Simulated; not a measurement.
Theory: DFT PBE, scalar-relativistic, plane waves, PAW. All cells share a 420 eV cutoff and Γ-centred k meshes spaced at most about 0.3 Å⁻¹ (about 0.25 or finer for metals, 2π included). No spin polarisation.

Temperature and zero-point effects are left out.

Two relaxed structures of Ti3Al:

A.

```xyz
4
Lattice="0.0000 3.2219 3.2219 3.2219 0.0000 3.2219 3.2219 3.2219 0.0000" Properties=species:S:1:pos:R:3 pbc="T T T"
Ti    4.8328    4.8328    4.8328
Ti    1.6109    1.6109    1.6109
Ti    0.0000    0.0000    0.0000
Al    3.2219    3.2219    3.2219
```

B.

```xyz
4
Lattice="4.0510 0.0000 0.0000 0.0000 4.0510 0.0000 0.0000 0.0000 4.0510" Properties=species:S:1:pos:R:3 pbc="T T T"
Ti    0.0000    2.0255    0.0000
Ti    0.0000    0.0000    2.0255
Ti    2.0255    0.0000    0.0000
Al    2.0255    2.0255    2.0255
```

Question: Which would you expect to be lower, and how large is the difference?

Answer: B is lower, by 125 meV/atom. A has the BiF3 (D0_3) type, space group Fm-3m (No. 225), 16.7 Å³/atom and no gap on its mesh; B has the Cu3Au (L1_2) type, space group Pm-3m (No. 221), 16.6 Å³/atom and no gap. Counting all near atoms (those within 1.25 times the shortest distance at each site; a plus sign parts nearer from farther groups), A has Ti 8+6, Al 8+6 and B has Ti 12, Al 12. In A, Ti on a site of symmetry -43m is surrounded by 4 Al at 2.79 Å, 4 Ti at 2.79 Å and 6 Ti at 3.22 Å; around Ti on a site of symmetry m-3m lie 8 Ti at 2.79 Å and 6 Al at 3.22 Å; Al has 8 Ti at 2.79 Å and 6 Ti at 3.22 Å. In B, Ti is surrounded by 4 Al at 2.86 Å and 8 Ti at 2.86 Å; around Al lie 12 Ti at 2.86 Å. Origin: A, reached from a Materials Project cell; B, invented. Shaken at random and relaxed again, B came back. The lowest form computed isn't among them: it has the Ni3Sn (D0_19) type, space group P6_3/mmc (No. 194), 16.7 Å³/atom, is reached from a cell as deposited in COD and lies 18 meV/atom below the best shown. Checks on B: no imaginary mode on a 2×2×2 q mesh.

Some types were kept out of the candidates beforehand, so the set may lack a known form.

Both structures surround Al entirely with Ti in the listed shells, so avoidance of Al-Al contacts can't explain the preference for B. Nor can density, since the volumes per atom are almost equal. The difference lies in the parent lattice: A is an ordered bcc arrangement, B an ordered fcc one. With few d electrons per atom, Ti favours close packing in its ground state, and this band-filling preference probably carries over to the Ti-rich compound. B also gives every Ti the same mixed shell of Al and Ti, whereas one Ti site in A has only Ti at the shortest distance, which may weaken Ti-Al d-p hybridisation there.

The still lower D0_19 form agrees with the known ground state of Ti3Al. It shares B's close-packed ordered layers but stacks them in hcp fashion, which explains why 18 meV/atom separates these two against 125 meV/atom between A and B. B is therefore best read as a metastable stacking variant; whether A is even a local minimum isn't shown.
